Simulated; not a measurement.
KCl with Na replacing K — gradients around a point defect

Defect: Na replacing K, neutral cell, 54 atoms; a supercell of KCl (rock salt type, Fm-3m) built from a structure deposited in the COD, with all atoms left at the host's positions.

Space group Fm-3m (No. 225); a = 18.8788 Å.

| site | Wyckoff | site symmetry | x | y | z |
| --- | --- | --- | --- | --- | --- |
| Na | 4a | m-3m | 0.0000 | 0.0000 | 0.0000 |
| K2 | 48h | m.m2 | 0.1667 | 0.1667 | 0.0000 |
| K5 | 32f | .3m | 0.3333 | 0.1667 | 0.1667 |
| K15 | 24e | 4m.m | 0.5000 | 0.5000 | 0.3333 |
| Cl28 | 32f | .3m | 0.1667 | 0.1667 | 0.1667 |
| Cl30 | 24e | 4m.m | 0.5000 | 0.5000 | 0.1667 |
| Cl32 | 48i | m.m2 | 0.5000 | 0.3333 | 0.3333 |
| Cl41 | 4b | m-3m | 0.5000 | 0.5000 | 0.5000 |

One atom of each set is listed; the run and its k-mesh use a cell of 54 atoms with edges of 13.35, 13.35, 13.35 Å.

The numbers come from a DFT calculation (PBE, plane waves and PAW, scalar-relativistic, 420 eV cutoff, Γ-centred 2×2×2 k-points, Fermi–Dirac smearing 0.01 eV).

Conventions: |V_zz| ≥ |V_yy| ≥ |V_xx|, η = (V_xx − V_yy)/V_zz, C_Q = eQV_zz/h.

Moments used: Q(23Na) = 104.0 mb; Q(35Cl) = -81.12 mb; Q(39K) = 60.30 mb.

**Question.** What gradients do the nuclei at and around the defect feel?

**Answer.** The run is not spin-polarised.

```json
{"site": "Na", "atoms alike": "1", "distance (Å)": "0.00", "V_zz (10²¹ V/m²)": "0.00", "η": "–", "C_Q (MHz)": "0"}
{"site": "Cl30", "atoms alike": "6", "distance (Å)": "3.15", "V_zz (10²¹ V/m²)": "1.24", "η": "0.00", "C_Q (MHz)": "-2.43"}
{"site": "K2", "atoms alike": "12", "distance (Å)": "4.45", "V_zz (10²¹ V/m²)": "0.022", "η": "0.91", "C_Q (MHz)": "0.033"}
{"site": "Cl28", "atoms alike": "8", "distance (Å)": "5.45", "V_zz (10²¹ V/m²)": "-0.023", "η": "0.00", "C_Q (MHz)": "0.045"}
{"site": "K15", "atoms alike": "6", "distance (Å)": "6.29", "V_zz (10²¹ V/m²)": "0.038", "η": "0.00", "C_Q (MHz)": "0.055"}
{"site": "Cl32", "atoms alike": "12", "distance (Å)": "7.04", "V_zz (10²¹ V/m²)": "0.010", "η": "0.47", "C_Q (MHz)": "-0.020"}
{"site": "K5", "atoms alike": "8", "distance (Å)": "7.71", "V_zz (10²¹ V/m²)": "<0.005", "η": "–", "C_Q (MHz)": "≈0"}
{"site": "Cl41", "atoms alike": "1", "distance (Å)": "9.44", "V_zz (10²¹ V/m²)": "0.00", "η": "–", "C_Q (MHz)": "0"}
```

In the pure host every site is cubic and has no gradient, so all of these come from the defect and its images; values under about 0.05 can also be numerical noise.

The impurity has 6 Cl at 3.15 Å.

The defect repeats with the cell of 54 atoms, so it feels its images. Cl32, K5 and Cl41 lie about as near to a second image as to the first, so V_zz and η there (zeros too) aren't those beside a lone defect. The neighbours have not yet relaxed around the defect (largest force 0.24 eV/Å), so a real crystal will differ.

The run behind this (54 atoms in its input) took 44 s on 4 threads of Arm Neoverse V1, with a peak memory of 5.8 GiB. Command: `dft run input.yaml --threads 4 --pin off --max-ram 8192MiB --backend cpu --events-out ev --progress --plain --runs-dir out`. The machine was shared with other jobs. The program was a development build.
